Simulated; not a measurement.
## Settings compared: Fe2B

The input file (plane waves):

```yaml
crystal:
  lattice:
    - [-2.581739, 2.581739, 2.147153]
    - [2.581739, -2.581739, 2.147153]
    - [2.581739, 2.581739, -2.147153]
  atoms:
    - { symbol: B, position: [0.25, 0.25, 0.0] }
    - { symbol: B, position: [0.75, 0.75, 0.0] }
    - { symbol: Fe, position: [0.6661, 0.1661, 0.8322] }
    - { symbol: Fe, position: [0.1661, 0.3339, 0.5] }
    - { symbol: Fe, position: [0.3339, 0.8339, 0.1678] }
    - { symbol: Fe, position: [0.8339, 0.6661, 0.5] }
  symmetry: { tolerance: 0.0003 }
kpoints:
  mp_grid: { grid: [5, 5, 5], shift: [0, 0, 0] }
magnetization:
  spin_polarized: false
scf:
  occupations: { method: cold, width: 0.1281 }
hamiltonian:
  pseudopotentials: { kind: paw }
  xc: pbe
basis:
  ecutwfc: 420
output:
  forces: true
  stress: true
  eigenvalues: true
  write_density: true
  write_potential: true
  elf: true
  volumetric_format: npy
```

Run with:

```bash
dft run input.yaml --threads 1 --pin off --max-ram 2560MiB --backend cpu --events-out ev --progress --plain --runs-dir out
```

Origin of the cell: a database entry, scaled a little.

Output of this run (shortened):

```
SCF iter   1: F=—  HF=-18234.394308 eV  Δρ=1.83e-2  dr2=3.98e-2
SCF iter   2: F=—  HF=-18234.382122 eV  S|Δr|=    0.00e0  Δρ=5.06e-3  dr2=2.43e-3
SCF iter   3: F=—  HF=-18234.381904 eV  S|Δr|=    0.00e0  Δρ=2.57e-3  dr2=7.51e-4
SCF iter   4: F=—  HF=-18234.381854 eV  S|Δr|=    0.00e0  Δρ=2.69e-4  dr2=1.77e-5
SCF iter   5: F=—  HF=-18234.381868 eV  S|Δr|=    0.00e0  Δρ=1.14e-4  dr2=2.72e-6
SCF iter   6: F=—  HF=-18234.381867 eV  S|Δr|=    0.00e0  Δρ=2.75e-5  dr2=1.38e-7
SCF iter   7: F=-18234.381867 eV  HF=-18234.381867 eV  S|Δr|=    0.00e0  Δρ=4.89e-6  dr2=5.91e-9
SCF 1 converged in 7 iterations: F = -18234.381867 eV  dr2 = 5.91e-9
SCF converged after 7 iterations
Stability not checked: this state was not tested for a lower state beside it, because cold or Methfessel-Paxton smearing, or corrected tetrahedra, fill the levels in a way that the test cannot read (fill_not_monotonic; […]
Free energy (F): -18234.381867 eV
Harris-Foulkes:  -18234.381867 eV  (|F-HF|=8.26e-10)
Internal energy: -18234.361825 eV  (E = F + TS)
E sigma→0 (E₀):  -18234.375187 eV
Entropy (-TS):   -0.020042 eV (-3.340 meV/atom)
Fermi energy:    17.403554 eV
--- Per-component energies (eV) ---
  E_band       = -868.667424
  E_kinetic    = 1499.101492
  E_local      = -8964.686324  (includes V_loc(G=0)·N_el)
  E_nonlocal   = 879.244823
  E_hartree    = 3792.989828
  E_xc         = -537.224919
  E_vxc        = -685.635628  (∫ρ·V_xc dr)
  E_paw        = -5610.404946  (= ΣΔE_a)
  E_vpaw       = -1182.674057  (= ΣTr[D̂ρ^β])
  E_aug_tail   = 0.003853  (compensation charges beyond the density's cutoff)
  E_ewald      = -9293.385632
  E_smearing   = -0.020042  (= −TS)
  Σ components = -18234.381867   (vs F -18234.381867, Δ=0.00e0)
--- Forces (eV/Å), atoms counted from 1 ---
  atom   1  B     -0.000000     0.000000     0.000000
  atom   2  B     -0.000000     0.000000     0.000000
  atom   3  Fe    -0.052297    -0.052297    -0.000000
  atom   4  Fe     0.052297    -0.052297     0.000000
  atom   5  Fe     0.052297     0.052297    -0.000000
  atom   6  Fe    -0.052297     0.052297     0.000000
  max |Σ_I F_I| component: 6.94e-17 eV/Å
--- Stress (GPa, compression-positive) ---
      -28.703886      -0.000000       0.000000
       -0.000000     -28.703886       0.000000
        0.000000      -0.000000     -22.896589
  P = ⅓ Tr σ = -26.7681 GPa (-267.681 kbar)
```

The same input was run again with these changes:

1. `kpoints.mp_grid.shift` [0, 0, 0] → [0.5, 0.5, 0.5]
2. `scf.lower_state_search` default → standard
3. `crystal.symmetry` { tolerance: 0.0003 } → { detect: false }; `accuracy` default → medium
4. `hamiltonian.hubbard` default → { sites: [{ species: Fe, l: d, u_eff: 40.0 }] }; `scf.max_iter` default → 100

| run | end | SCF iterations | P (GPa) | max force component (eV/Å) | moment (μB) | ΔE(σ→0) (meV/atom) |
| --- | --- | --- | --- | --- | --- | --- |
| base | converged | 7 | -26.77 | 0.052 | – | 0 |
| 1 | converged | 7 | -26.84 | 0.060 | – | -2.53 |
| 2 | converged | 7 | -26.77 | 0.052 | – | 0.00 |
| 3 | converged | 7 | -26.77 | 0.052 | – | 0.00 |
| 4 | converged | 13 | 51.89 | 0.278 | – | – |

Energies are compared only where functional, datasets, charge and starting cell are the same.

Not properties of the system: run 4 (an enormous U).

Caveats of the base run: no spin polarisation, so a magnetic state may lie lower; the k mesh is coarse if the cell is a metal.

The base run took 3.7 s on 1 thread of Arm Neoverse V1, with other jobs on the host, peak memory 0.33 GiB, from the program's own first density.
